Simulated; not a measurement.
**EuMn2As2 (P-3m1): equation of state**

The task here is to estimate one member of a computed series from the others.

Computed with an electronic-structure code (DFT PBE+U (U_eff = 6 eV on Eu 4f), scalar-relativistic, plane waves, PAW, unless a step's input says otherwise).

## The structure to begin with

Symmetry: P-3m1, No. 164, trigonal system. Conventional cell: a = 4.180 Å, b = 4.180 Å, c = 7.211 Å, α = 90.00°, β = 90.00°, γ = 120.00°. Eu (site symmetry -3m) is surrounded by 6 As at 3.11 Å. Around Mn (site symmetry 3m) lie 4 As at 2.44 to 2.56 Å. Around As (site symmetry 3m) lie 4 Mn at 2.44 to 2.56 Å and 3 Eu at 3.11 Å.

As a file:

```cif
data_structure
_symmetry_space_group_name_H-M 'P-3m1'
_symmetry_Int_Tables_number 164
_cell_length_a 4.1796
_cell_length_b 4.1796
_cell_length_c 7.2111
_cell_angle_alpha 90.000
_cell_angle_beta 90.000
_cell_angle_gamma 120.000
_cell_volume 109.10
loop_
_atom_site_label
_atom_site_type_symbol
_atom_site_symmetry_multiplicity
_atom_site_Wyckoff_symbol
_atom_site_fract_x
_atom_site_fract_y
_atom_site_fract_z
_atom_site_occupancy
Eu1 Eu 1 a 0.00000 0.00000 0.00000 1
Mn1 Mn 2 d 0.33333 0.66667 0.61046 1
As1 As 2 d 0.33333 0.66667 0.27237 1
```

An earlier run at PBE+U (U_eff = 6 eV on Eu 4f) left this cell at 21.819 Å³/atom and 0.00 GPa (12×12×4 mesh). The large moments point both ways and cancel.

Volume factors to run: 0.980, 1.020, 0.960, 1.040.

The first run:

Contents of input.yaml:

```yaml
crystal:
  lattice:
    - [4.1515925974, 0.0, 0.0]
    - [-2.0757962987, 3.5953846555, 0.0]
    - [0.0, 0.0, 14.3254768475]
  atoms:
    - { symbol: Eu, position: [0.0, 0.0, 0.0], spin: 7.57 }
    - { symbol: Mn, position: [0.3333333333, 0.6666666667, 0.305229212], spin: 3.84 }
    - { symbol: Mn, position: [0.6666666667, 0.3333333333, 0.1947710281], spin: -3.84 }
    - { symbol: As, position: [0.3333333333, 0.6666666667, 0.1361868686] }
    - { symbol: As, position: [0.6666666667, 0.3333333333, 0.3638133821] }
    - { symbol: Eu, position: [0.0, 0.0, 0.5], spin: -7.57 }
    - { symbol: Mn, position: [0.3333333333, 0.6666666667, 0.8052289719], spin: -3.84 }
    - { symbol: Mn, position: [0.6666666667, 0.3333333333, 0.694770788], spin: 3.84 }
    - { symbol: As, position: [0.3333333333, 0.6666666667, 0.6361866179] }
    - { symbol: As, position: [0.6666666667, 0.3333333333, 0.8638131314] }
basis:
  ecutwfc: 420
  ecutrho_ratio: 4
kpoints:
  mp_grid: { grid: [12, 12, 4] }
hamiltonian:
  xc: pbe
  hubbard:
    sites:
      - { species: Eu, l: f, u_eff: 6.0, starting_ns: start.occupation_matrices }
    ns_hold: { iters: 6 }
scf:
  occupations: { method: gaussian, width: 0.05 }
  lower_state_search: "off"
output:
  forces: true
  stress: true
  eigenvalues: true
  populations: true
magnetization:
  spin_polarized: true
relax:
  f_tol: 0.01
  max_steps: 40
  cell: { stress_tol: 0.1, fix: [volume] }
```

start.occupation_matrices holds the open shells' occupation matrices from the neighbouring geometry.

Started as:

```console
> dft run input.yaml --threads 8 --pin off --max-ram 22528MiB --backend cpu --events-out ev --progress --plain --runs-dir out
```

Among the steps run: Volume × 0.980; Scaling the volume by 1.020; At 0.960 of the relaxed volume; Scaling the volume by 1.040.

One of the session's tables, all rows but one given; the rest of the session is left out.

It belongs to the step «The fit». 

```
volume (Å³/atom)  energy (meV/atom)  pressure (GPa)
          20.947               5.72            2.16
          21.383                  ?               ?
          21.819               0.00            0.00
          22.256               1.26           -0.91
          22.692               4.84           -1.72
```

Estimate the missing values for volume (Å³/atom) = 21.383.

Worked estimate for «energy (meV/atom)». A straight line through the neighbours (20.947, 5.72) and (21.819, 0.00) gives 5.72 + (0.00 − 5.72) × (21.383 − 20.947) / (21.819 − 20.947) = 2.86; a parabola fitted to 3 rows on both sides gives 1.49.

**Answer.** energy (meV/atom): 1.40; pressure (GPa): 1.03. In «energy (meV/atom)» the line misses by +1.46 and the parabola by +0.09.

To keep in mind: Warnings in the runs' records: filled band counts differ across k points, anti translation declined, stability check not made.

Timing: 5 of the runs behind this (inputs of 10 atoms) needed 58 to 78 s of wall time each (median 71 s), on 8 threads of AMD EPYC 9R45 (Zen 5). The hosts were shared with other jobs. The program was a development build.
